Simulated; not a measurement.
**Ba₂HfO₄: relaxation step by step**

The guess for Ba₂HfO₄ was made by a generator: random cell by space group and Wyckoff sites (Amm2, No. 38). Lengths were set from tabulated atomic sizes, so they are only a guess.

```
Ba Hf O
1.0
     6.71386    0.00000    0.00000
     0.00000    3.16336    3.32354
     0.00000   -3.16336    3.32354
Ba Hf O
2 1 4
Direct
  0.50000 0.90449 0.50308
  0.50000 0.50308 0.90449
  0.00000 0.01299 0.01299
  0.50000 0.43309 0.43309
  0.72061 0.59612 0.59612
  0.27939 0.59612 0.59612
  0.50000 0.08149 0.08149
```

The calculation used an electronic-structure code, DFT PBE, scalar-relativistic, plane waves, PAW. Cutoff 420 eV, Gaussian smearing, Γ-centred meshes. Cell and atoms relax first on a coarse mesh and then on a finer one. In between, the cell is made exact in the group found at 0.06 Å. In metals the finer mesh still leaves noise of several meV/atom or more. The steps can't lower the symmetry of their start. No spin polarisation.

Steps on the 4×4×4 mesh (7 atoms, 22 steps). The free energy counts from the last step; some steps are skipped; the plane-wave basis is renewed at times, which shifts energy and pressure.

```
step  ΔF (meV/atom)  V (Å³/atom)  P (GPa)  largest force component (eV/Å)
   1         2957.7        20.17    39.21                           9.140
   2         2063.0        21.64    19.01                           4.057
   3         1666.5        23.07     6.93                           2.134
   4         1474.9        23.54     1.85                           1.887
   5         1316.3        23.53     0.22                           3.343
   7          829.9        23.20     0.00                           6.212
   8          545.6        23.06     2.72                           4.875
   9          436.5        23.33     9.47                           3.183
  10          324.9        24.66     5.95                           1.991
  11          216.1        26.03     1.79                           1.398
  12          133.9        27.17     0.14                           1.320
  13          102.5        27.37    -2.01                           1.700
  14           85.1        26.59     0.83                           0.126
  15           83.8        26.80     0.38                           0.022
  16           83.5        26.92     0.09                           0.017
  18            6.7        28.27     1.02                           0.106
  19            5.8        29.17     0.11                           0.037
  20            0.0        29.17     0.15                           0.046
  21            0.0        29.17     0.21                           0.039
  22            0.0        29.17     0.21                           0.039
```

The relaxed structure, after a last relaxation on the converged mesh:

```
CELL_PARAMETERS angstrom
7.45211 0.00000 0.00000
0.00000 3.57804 3.85745
0.00000 -3.57804 3.85745
ATOMIC_POSITIONS crystal
Ba 0.50000 0.93758 0.47260
Ba 0.50000 0.47260 0.93758
Hf 0.00000 0.86512 0.86512
O 0.50000 0.42193 0.42193
O 0.80903 0.71877 0.71877
O 0.19097 0.71877 0.71877
O 0.50000 0.99261 0.99261
```

The symmetry stays Amm2 (No. 38). The volume per atom grows by 45.7 %, from 20.2 to 29.4 Å³. The shortest distance goes from 1.84 Å (O–O) to 1.82 Å (Hf–O). The energy falls by about 3.0 eV/atom (the start's value is from the coarse mesh). The end is written in a standard setting, so origin, axes and order of atoms can differ from the start's. Ba has 2 O at 2.52–2.54 Å, 4 O at 2.75–2.84 Å, 1 Ba at 3.33 Å, 3 Ba at 3.83–3.87 Å and 2 Hf at 4.26 Å; Hf is surrounded by 2 O at 1.82 Å, 2 O at 3.85 Å and 4 Ba at 4.26 Å; O on a site of symmetry mm2 is surrounded by 2 Ba at 2.54 Å and 2 Ba at 2.75 Å; 2 more sites not described.

```yaml
Volume_per_atom: 29.39 Å³
Density: 4.17 g/cm³
Formation_energy: −1.85 eV/atom
Gap_on_the_6×8×8_mesh_of_the_7-atom_cell: 0 eV (a metal)
```

The zero of energy is the elements' standard structures at the same level (O₂ as a molecule); no fitted shifts are applied.

The last run used Gaussian smearing of 0.10 eV. These runs have no spin–orbit coupling, which can matter for Hf. The cell is a metal run without spin; a magnetic state may lie lower. A structure relaxed within its symmetry needn't be a true minimum. In all, the 3 runs took 10 min on 1 thread of Intel(R) Xeon(R) Platinum 8488C (Sapphire Rapids), on a shared host. Another cell of Ba2HfO4 relaxed alike, in I4/mmm (a Materials Project cell), lies 1.27 eV/atom lower, so this cell isn't the stable form at this level.
